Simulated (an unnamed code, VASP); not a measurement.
Given: the input of a run of the unnamed code on MnO.

The input input.yaml:

```yaml
crystal:
  lattice:
    - [0.0, 2.2239077028, 2.2239077028]
    - [2.2239077028, 0.0, 2.2239077028]
    - [2.2239077028, 2.2239077028, 0.0]
  atoms:
    - { symbol: Mn, position: [0.0, 0.0, 0.0], spin: 4.0 }
    - { symbol: O, position: [0.5, 0.5, 0.5] }
hamiltonian:
  xc: lda
  pseudopotentials: { kind: paw }
magnetization:
  spin_polarized: true
kpoints:
  mp_grid: { grid: [10, 10, 10] }
scf:
  occupations: { method: gaussian, width: 0.05 }
output:
  forces: true
  stress: true
  eigenvalues: true
```

Potentials or basis: unnamed-code PAW.

Command:

```bash
$ dft run input.yaml --threads 2 --pin off --max-ram 5632MiB --backend cpu --events-out ev --progress --plain --runs-dir out
```

Q: Translate it to VASP 6.6.1. Potentials there: VASP PAW LDA potentials, release 64 (Mn_pv, O).

A: As run (the cutoff follows the program's own potentials):

File run.py:

```python
from ase.calculators.vasp import Vasp
from ase.dft.bandgap import bandgap
from ase.io import read

atoms = read('MnO.xyz')
atoms.set_initial_magnetic_moments([4.0, 0.0])
calc = Vasp(
    directory='calc',
    xc='lda',
    pp='LDA',
    setups='recommended',
    prec='Accurate',
    encut=520,
    ediff=1e-06,
    ismear=0,
    sigma=0.05,
    lreal=False,
    lasph=True,
    nelm=120,
    algo='Normal',
    isif=2,
    lwave=False,
    lcharg=False,
    ispin=2,
    lorbit=11,
    lmaxmix=4,
    kpts=[10, 10, 10],
    gamma=True,
)
atoms.calc = calc

print('energy (eV):', atoms.get_potential_energy())
print('free energy (eV):', atoms.get_potential_energy(force_consistent=True))
print('forces (eV/A):')
print(atoms.get_forces())
print('stress (eV/A^3, Voigt):', atoms.get_stress())
print('Fermi level (eV):', calc.get_fermi_level())
print('moment (muB):', atoms.get_magnetic_moment())
print('site moments (muB):', atoms.get_magnetic_moments())
gap, top, bottom = bandgap(calc)
print('band gap (eV):', gap, 'from (spin, k, band)', top, 'to', bottom)
```

File MnO.xyz:

```xyz
2
Lattice="0.0000000000 2.2239077028 2.2239077028 2.2239077028 0.0000000000 2.2239077028 2.2239077028 2.2239077028 0.0000000000" Properties=species:S:1:pos:R:3 pbc="T T T"
Mn     0.0000000000      0.0000000000      0.0000000000
O      2.2239077028      2.2239077028      2.2239077028
```

Potentials or basis: VASP PAW LDA potentials, release 64 (Mn_pv, O).

Launch:

```sh
$ python run.py
```

Both were run:

|  | VASP | unnamed code | unnamed code less VASP |
| --- | --- | --- | --- |
| gap on the k mesh at the Fermi level (eV) | none | none | - |
| pressure (GPa) | -17.9 | -16.4 | +1.47 |
| net moment per atom (μB) | 2.26 | 2.31 | +0.046 |
| size of the moment on the site where the two differ most (μB) | 4.11 | 3.92 | -0.195 |

Site moments also hang on the region over which each program counts them. A gap of «none» marks a metal or a gap that the smearing closes. The two sets of potentials don't hold the same shells in valence.

Caveats: so large a pressure means that the cell lies far from this level's equilibrium, or that cutoff or potentials fall short; a cell with one magnetic atom can't hold antiferromagnetic order, which such compounds often take; semilocal functionals often make such compounds metallic where correlation or magnetic order opens a gap, which also shifts bond lengths; the pressure holds a Pulay correction of +0.8 GPa for the finite cutoff (unnamed code); the PAW data sets come from PBE, with cores solved anew for the run's functional, which leaves a small shift of forces and pressure (unnamed code). With open d or f shells a metallic result of LDA can be an artefact of self-interaction; +U or a hybrid may open a gap.

Run times:

|  | unnamed code | VASP |
| --- | --- | --- |
| wall time | 1.8 s | not given |
| run on | 2 threads | 1 core |
| processor | Intel Xeon 6975P-C (Granite Rapids) | Intel Xeon 6975P-C (Granite Rapids) |
| launch command | `dft run input.yaml --threads 2 --pin off --max-ram 5632MiB --backend cpu --events-out ev --progress --plain --runs-dir out` | `python run.py` |

Each run was timed once on a host shared with other jobs, which can slow it. A time includes anything else that the run computed. The unnamed code was a development build.
